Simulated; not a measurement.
Calculated gradients around a point defect for SrCl2 with an Sr vacancy

Defect: an Sr vacancy, cell charge -2, 23 atoms; a supercell of SrCl2 (fluorite type, Fm-3m) built from a COD entry, with the ions relaxed around the defect (PBE).

Space group Fm-3m (No. 225); a = 13.9420 Å.

```csv
site,Wyckoff,site symmetry,x,y,z
Sr1,24d,m.mm,0.2500,0.2500,0.0000
Sr7,4b,m-3m,0.5000,0.5000,0.5000
Cl8,32f,.3m,0.1322,0.1322,0.1322
Cl11,32f,.3m,0.6223,0.3777,0.3777
```

One atom of each set is listed; the run and its k-mesh use a cell of 23 atoms with edges of 9.86, 9.86, 9.86 Å.

The vacancy sits at fractional position (0.0000, 0.0000, 0.0000).

The numbers come from a DFT calculation (PBE, plane waves and PAW, scalar-relativistic, 420 eV cutoff, Γ-centred 3×3×3 k-points, Fermi–Dirac smearing 0.01 eV, cell charge -2).

C_Q = eQV_zz/h, which is 24.18 MHz for Q = 1 b and V_zz = 10²¹ V/m²; η = (V_xx − V_yy)/V_zz.

Moments used: Q(35Cl) = -81.12 mb; Q(87Sr) = 305.0 mb.

Q: List the sites by distance from the defect with their parameters.

A: The run is not spin-polarised.

```json
{"site": "Cl8", "atoms alike": "8", "distance (Å)": "3.19", "to the next image (Å)": "7.48", "V_zz (10²¹ V/m²)": "-3.82", "η": "0.00", "C_Q (MHz)": "7.49"}
{"site": "Sr1", "atoms alike": "6", "distance (Å)": "4.93", "to the next image (Å)": "4.93", "V_zz (10²¹ V/m²)": "2.57", "η": "0.04", "C_Q (MHz)": "18.9"}
{"site": "Cl11", "atoms alike": "8", "distance (Å)": "5.79", "to the next image (Å)": "5.79", "V_zz (10²¹ V/m²)": "-0.49", "η": "0.00", "C_Q (MHz)": "0.966"}
{"site": "Sr7", "atoms alike": "1", "distance (Å)": "6.97", "to the next image (Å)": "6.97", "V_zz (10²¹ V/m²)": "0.00", "η": "–", "C_Q (MHz)": "0"}
```

In the pure host every site is cubic and has no gradient, so all of these come from the defect and its images.

The defect repeats with the cell of 23 atoms, so it feels its images. Sr1, Cl11 and Sr7 lie about as near to a second image as to the first, so V_zz and η there (zeros too) aren't those beside a lone defect. A uniform background compensates the cell's charge. Without spin–orbit coupling (the program notes it for Sr) the gradients can shift by some per cent, and by up to a factor of two, as the program warns.

The relaxation (3 steps) took 1.9 min of wall time (1.9 min of CPU time) and 1.1 GiB at its peak, on 1 thread of Intel Xeon Processor @ 2.50GHz (Skylake/Cascade Lake) (x86_64; 62 cores open to the job, memory cap 3.0 GiB, no GPU), a shared host with a load of 0.9 a core.
